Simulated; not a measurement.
# GeSe under changes of volume

One of the cells (22.567 Å³/atom); the others are scaled copies at fixed shape and fractional positions:

```
Se Ge
1.0
    10.79000    0.00000    0.00000
     0.00000    3.82000    0.00000
     0.00000    0.00000    4.38000
Se Ge
4 4
Direct
  0.14800 0.25000 0.50300
  0.64800 0.25000 0.99700
  0.35200 0.75000 0.00300
  0.85200 0.75000 0.49700
  0.87900 0.25000 0.10600
  0.37900 0.25000 0.39400
  0.62100 0.75000 0.60600
  0.12100 0.75000 0.89400
```

- Program: an electronic-structure code
- Functional: LDA
- Potentials or basis: built-in PAW
- Cutoff: 420 eV (not typed: the program's choice for these potentials)
- k mesh: 3 × 7 × 6
- Occupations: fermi-dirac, width 0.05 eV
- Spin: spin-orbit coupling, no magnetisation

```tsv
volume (Å³/atom)	energy over the lowest point (meV/atom)	pressure (GPa)	gap on the mesh (eV)	largest force (eV/Å)
21.213	5.36	2.5	0.42	0.424
21.664	0.64	0.9	0.47	0.313
22.115	0.00	-0.4	0.51	0.222
22.567	3.02	-1.7	0.56	0.164
23.018	9.33	-2.8	0.60	0.188
23.469	18.60	-3.8	0.63	0.297
23.921	?	?	?	?
```

Q: What does the run at 23.921 Å³/atom give?

A: Energy over the lowest point 30.52 meV/atom; pressure -4.7 GPa; gap on the mesh 0.67 eV; largest force 0.405 eV/Å.

Worked out: A Birch-Murnaghan fit of order 3 (a polynomial in V^(-2/3)) to the other rows has its minimum at 21.96 Å³/atom with B0 = V·E''(V) = 66 GPa and B' = 4.2 at fixed shape and positions, which overstates the stiffness. It gives 30.56 meV/atom at 23.921 Å³/atom, against the run's 30.52, and -dE/dV = -4.7 GPa, against -4.7. A straight line through the other rows of the gap, of slope 2.11 eV per unit of ln V, extrapolates to 0.68 eV, against the run's 0.67.

Energies are extrapolated to zero smearing.

Caveats: odd divisions of the mesh miss points on the zone boundary, where band edges often lie, so the gap on the mesh can be too wide; the PAW data sets come from PBE, with cores solved anew for the run's functional, which leaves a small shift of forces and pressure.

A mesh can miss the band edges.

Time and hardware: 7 timed runs behind this (LDA single point with spin-orbit coupling; inputs of 8 atoms) took 98 s to 2.7 min of wall time each (median 1.8 min), on 2 threads of Arm Neoverse V1. Launch command: `dft run input.yaml --threads 2 --pin off --max-ram 5120MiB --backend cpu --events-out ev --progress --plain --runs-dir out`. The hosts were shared, and the program was a development build.
